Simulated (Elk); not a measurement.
# TlBr: levels along high-symmetry lines

```xyz
2
Lattice="3.9999 0.0000 0.0000 0.0000 3.9999 0.0000 0.0000 0.0000 3.9999" Properties=species:S:1:pos:R:3 pbc="T T T"
Tl    0.0000    0.0000    0.0000
Br    2.0000    2.0000    2.0000
```

Atoms are numbered in the order listed.

Structure from Materials Project entry mp-22875 (possibly hypothetical), not relaxed further.

No spin–orbit coupling, which matters for the heavy atoms here.

Theory: Elk 11.2.3 with local patches, DFT, PBE, all-electron APW+lo, Dirac cores, scalar-relativistic bands.

The runs use a Γ-centred 6×6×6 k mesh, Fermi–Dirac smearing of 0.0136 eV, R·Kmax = 8 on the mean sphere radius, lmax = 10, no spin polarisation; no run of a second program bears this one out, and levels, gaps and moments can depend on Elk's basis and start.

Points in fractions of the reciprocal vectors of this cell: Γ (0, 0, 0), X (0, 0.5, 0), M (0.5, 0.5, 0), R (0.5, 0.5, 0.5). The path joins them by straight lines in the order Γ–X–M–Γ–R–X–R–M; legs that retrace an earlier one aren't tabulated. Energies are in eV from the top of the valence band.

Q: List the levels at Γ between -20 and 10 eV.

A: -13.65, -10.08 (×2), -9.91 (×3), -4.61, -1.24 (×3), 7.07 (×2), 7.17 (×3).

Q: List the levels at R between -20 and 10 eV.

A: -13.14, -10.04 (×3), -9.86 (×2), -2.76, -1.84 (×3), 2.21 (×3).

Q: List the levels at X between -20 and 10 eV.

A: -13.42, -10.07, -9.97 (×2), -9.96, -9.91, -5.44, -0.75 (×2), 0.00, 1.90, 5.77 (×2), 8.10.

Q: What is the band gap?

A: 1.90 eV, direct at X (0, 0.5, 0).

Q: What is the character of the state at the top of the valence band on the path?

A: Br p 54 %, Tl s 28 % inside the spheres, with 18 % between them (or in higher l).

Q: What is the character of the state at the bottom of the conduction band on the path?

A: Tl p 32 %, Br s 7 % inside the spheres, with 60 % between them (or in higher l).

Cost: the Elk run behind this (2 atoms in its input) took 55 s of wall time on one thread (processor not recorded).
